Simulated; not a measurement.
**Stationary points along a deformation path in ZrS**

Computed with DFT PBEsol, scalar-relativistic, plane waves, PAW. Settings: plane waves to 420 eV, k-mesh 22×22×22 (Γ-centred), Gaussian smearing 0.15 eV. No spin polarisation. Energies are free energies at this smearing, counted from the undisturbed cell; pressure is positive in compression.

Zero of the scan (relaxed at this level; it needn't be the usual structure):

```
Zr S
1.0
     0.00000    2.58308    2.58308
     2.58308    0.00000    2.58308
     2.58308    2.58308    0.00000
Zr S
1 1
Direct
  0.00000 0.00000 0.00000
  0.50000 0.50000 0.50000
```

At fixed volume and fractional coordinates, lengths along (0.000, 0.000, 1.000) are scaled against those across it; ρ is that ratio over its starting value. V = 17.235 Å³/atom. Δσ is the stress along the axis less the mean stress across it (compression positive).

| ρ | ΔE (meV/atom) | Δσ (GPa) | space group |
| --- | --- | --- | --- |
| 0.707 | 2154.5 | 217.75 | I4/mmm |
| 0.780 | 952.8 | 126.59 | I4/mmm |
| 0.850 | 362.0 | 68.67 | I4/mmm |
| 1.000 | 0.0 | 0.00 | Fm-3m |
| 1.200 | 289.1 | -41.06 | I4/mmm |
| 1.300 | 570.8 | -57.11 | I4/mmm |
| 1.414 | 969.7 | -75.84 | I4/mmm |

Q: How does the stress give the slope of the energy, and where is the energy stationary?

A: Along the path d ln(length) is 2/3 d ln ρ on the axis and −1/3 d ln ρ across it, so dE/d ln ρ = −(2/3) V Δσ: the energy falls with ρ where Δσ is positive. Δσ vanishes or changes sign at ρ = 1.000 (Fm-3m), a minimum at 0.0 meV/atom. Pairs of stationary points between two samples would go unseen, and could change a minimum read from distant neighbours into a maximum. At ρ = 1.000 the cell is cubic, where symmetry alone makes the stress isotropic and the slope zero.

In a metal these slopes depend on the k mesh and the smearing.

Cost: 7 runs of about 1.4 core-minutes in all, on Intel Xeon 6975P-C (Granite Rapids) (shared hosts).